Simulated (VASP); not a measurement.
Runs of VASP 6.6.1 on KCaF3. Symmetry: Pm-3m, No. 221, cubic system. Conventional cell: a = 4.482 Å, b = 4.482 Å, c = 4.482 Å, α = 90.00°, β = 90.00°, γ = 90.00°. Around Ca (site symmetry m-3m) lie 6 F at 2.24 Å. K (site symmetry m-3m) has 12 F at 3.17 Å as nearest neighbours. F (site symmetry 4/mmm) is surrounded by 2 Ca at 2.24 Å. The cell comes from a database or a generator and needn't be the stable form of this composition.

| task | level | potentials or basis | cell | cutoff (eV) | smearing | other keys | gap on the mesh (eV) | pressure (GPa) |
| --- | --- | --- | --- | --- | --- | --- | --- | --- |
| electric field gradients | SCAN+D3 | VASP PAW PBE potentials, release 64 (Ca_sv, K_sv, F) | volume scaled by 1.08 | 520 | tetrahedron | NBANDS = 22 | (a) | -5.4 |
| density of states | revTPSS+D3(BJ) | VASP PAW PBE potentials, release 64 (Ca_sv, K_sv, F) | as given | 520 | gaussian 0.01 eV | - | 6.47 | -2.1 |
| band structure | AM05 | VASP PAW PBE potentials, release 64 (Ca_sv_GW, K_sv_GW, F_GW) | cell strained at random at fixed volume | 550 | gaussian 0.05 eV | - | 6.23 | - |
| optical spectrum | vdW-DF | VASP PAW PBE potentials, release 64 (Ca_sv, K_sv, F) | atoms moved at random, drawn with an rms of 0.1 Å | 520 | gaussian 0.05 eV | - | 6.30 | 1.6 |

Alike in all rows: no spin polarisation; k mesh 6 × 6 × 6.

Question: Estimate the missing entries.

Answer: (a) 6.48.

Caveats: the PAW data sets were made with another functional, which shifts forces and pressure a little; the cutoff is under 1.25 times the usual one of these potentials, so pressure, stress and relaxed cells hold a basis-set (Pulay) error (some runs); spectra need much finer meshes, so this one isn't converged (some runs); independent-particle spectra lack excitons (some runs).

A k mesh can miss the band edges.

Runs at the PBE level aren't shown here.

Timing: 4 timed runs behind this (inputs of 5 atoms) took 3.3 to 8 min of wall time each, on one MPI rank of Intel Xeon Platinum 8488C (Sapphire Rapids). Among them: AM05 band structure, 5.7 min. Launch command of the longest: `mpirun -np 1 vasp_std > vasp.out`. The hosts were shared with other jobs, which can slow a run.
